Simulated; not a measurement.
RbPH2O4: Electric field gradients

The cell is a computed structure from the Materials Project (it need not be an observed phase), atoms as given.

Space group Fdd2 (No. 43); a = 10.7068, b = 10.7579, c = 7.2231 Å.

| site | Wyckoff | site symmetry | x | y | z |
| --- | --- | --- | --- | --- | --- |
| Rb | 8a | ..2 | 0.5000 | 0.5000 | 0.7652 |
| H | 16b | 1 | 0.3191 | 0.4590 | 0.3823 |
| P | 8a | ..2 | 0.5000 | 0.5000 | 0.2485 |
| O9 | 16b | 1 | 0.6363 | 0.7212 | 0.6298 |
| O13 | 16b | 1 | 0.2211 | 0.8652 | 0.8877 |

One atom of each set is listed; the run and its k-mesh use a cell of 16 atoms with edges of 6.48, 6.46, 7.59 Å.

Level of theory: DFT, r2SCAN, plane waves and PAW, scalar-relativistic, 500 eV cutoff, Γ-centred 5×5×5 k-points, Fermi–Dirac smearing 0.02 eV.

V_zz is the principal component of the electric field gradient with the largest magnitude, η = (V_xx − V_yy)/V_zz and C_Q = eQV_zz/h.

Rb-87: I = 3/2, Q = 133.5 mb; ²H: I = 1, Q = 2.858 mb; ¹⁷O: I = 5/2, Q = -25.58 mb. Q values from Pyykkö, Mol. Phys. 116, 1328 (2018).

```
site  atoms                                                         first shell  V_zz (10²¹ V/m²)     η  C_Q (MHz)
  Rb      2                                                  8 O at 2.91–3.05 Å             -2.92  0.59      -9.41
   H      4                                   1 O at 1.04 Å; also 1 O at 1.46 Å              1.71  0.13      0.118
   P      2                                                  4 O at 1.51–1.57 Å             -3.82  0.52          –
  O9      4  1 H at 1.04 Å, 1 P at 1.57 Å, angle 114°; also 2 Rb at 2.96–3.05 Å             10.59  0.73      -6.55
 O13      4              1 P at 1.51 Å; also 1 H at 1.46 Å, 2 Rb at 2.91–2.98 Å              7.99  0.29      -4.94
```

At H V_zz points along its bond to O (within 1°). At O9 V_zz runs parallel to the line that joins its two neighbours (within 5°). At O13 V_zz points along its bond to P (within 8°).

P has no stable isotope with a ground-state quadrupole moment in the table, so no C_Q is given.

The largest force is 0.3 eV/Å, so the atoms aren't at the calculated equilibrium and relaxing them would move these values. Without spin–orbit coupling (the program notes it for Rb) the gradients can shift by some per cent, and by up to a factor of two, as the program warns.

Timing: the run behind this (16 atoms in its input) took 93 s (wall time) on one thread of Arm Neoverse V1. The command was `dft run input.yaml --threads 1 --pin off --max-ram 2560MiB --backend cpu --events-out ev --progress --plain --runs-dir out`. The host was shared, and the program was a development build.
